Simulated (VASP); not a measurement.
# Find the fault: MoS₂, energy to pull the layers apart

MoS₂, P6_3/mmc (no. 194), 6 atoms in the cell. rev-vdW-DF2; PAW potentials Mo_sv, S (PBE set).

The run ends normally, but its results are wrong: stress along the normal -7.608 in place of 0.523 GPa; separation energy at the given spacing 40.96 in place of 23.29 meV/Å².

The input:

INCAR:
```
SYSTEM = MoS2
PREC = Accurate
ENCUT = 520
EDIFF = 1E-7
ISMEAR = 0
SIGMA = 0.02
LREAL = .False.
LASPH = .True.
GGA_COMPAT = .False.
ALGO = Normal
NELM = 150
ISIF = 2
LWAVE = .False.
LCHARG = .False.
GGA = MK
PARAM1 = 0.1234568
PARAM2 = 0.7114
ZAB_VDW = -1.8867
LUSE_VDW = .True.
AGGAC = 1.0
KPAR = 4
```

KPOINTS.step1:
```
Automatic mesh
0
Gamma
  6 6 2
  0 0 0
```

KPOINTS.step2:
```
Automatic mesh
0
Gamma
  6 6 1
  0 0 0
```

POSCAR.step1:
```
MoS2
1.0
    3.1690000000      0.0000000000      0.0000000000
   -1.5845000000      2.7444345046      0.0000000000
    0.0000000000      0.0000000000     12.3240000000
Mo S
2 4
Direct
    0.6666666670      0.3333333330      0.7500000000
    0.3333333330      0.6666666670      0.2500000000
    0.6666666670      0.3333333330      0.3770000000
    0.3333333330      0.6666666670      0.8770000000
    0.6666666670      0.3333333330      0.1230000000
    0.3333333330      0.6666666670      0.6230000000
```

POSCAR.step2:
```
MoS2
1.0
    3.1690000000      0.0000000000      0.0000000000
   -1.5845000000      2.7444345046      0.0000000000
    0.0000000000      0.0000000000     28.3240000000
Mo S
2 4
Direct
    0.6666666670      0.3333333330      0.6087770090
    0.3333333330      0.6666666670      0.1087770090
    0.6666666670      0.3333333330      0.1640357290
    0.3333333330      0.6666666670      0.6640357290
    0.6666666670      0.3333333330      0.0535182880
    0.3333333330      0.6666666670      0.5535182880
```

Commands (each step's output is kept before the next begins):
```
cat potpaw_PBE.64/Mo_sv/POTCAR potpaw_PBE.64/S/POTCAR > POTCAR
cp KPOINTS.step1 KPOINTS
cp POSCAR.step1 POSCAR
mpirun -np 4 vasp_std > vasp.out
rm WAVECAR CHG
cp KPOINTS.step2 KPOINTS
cp POSCAR.step2 POSCAR
mpirun -np 4 vasp_std > vasp.out
```

## Answer

Cause: semilocal correlation left on beside the nonlocal term. The van der Waals functional takes its semilocal correlation from the LDA. With AGGAC = 1 the GGA's correlation is counted too.

Changes that mend it:
```
(all steps)
- AGGAC = 1.0
+ AGGAC = 0.0
```

The working inputs serve as the yardstick here. Their own meshes and cutoffs needn't be converged.

Run times: 3 timed runs behind this (inputs of 6 atoms) needed 8.5 min to 3 h of wall time each, on 4 MPI ranks of Intel Xeon Platinum 8259CL (Skylake/Cascade Lake). Among them: rev-vdW-DF2 relaxation, 3 h. The hosts were shared, so the times are rough.
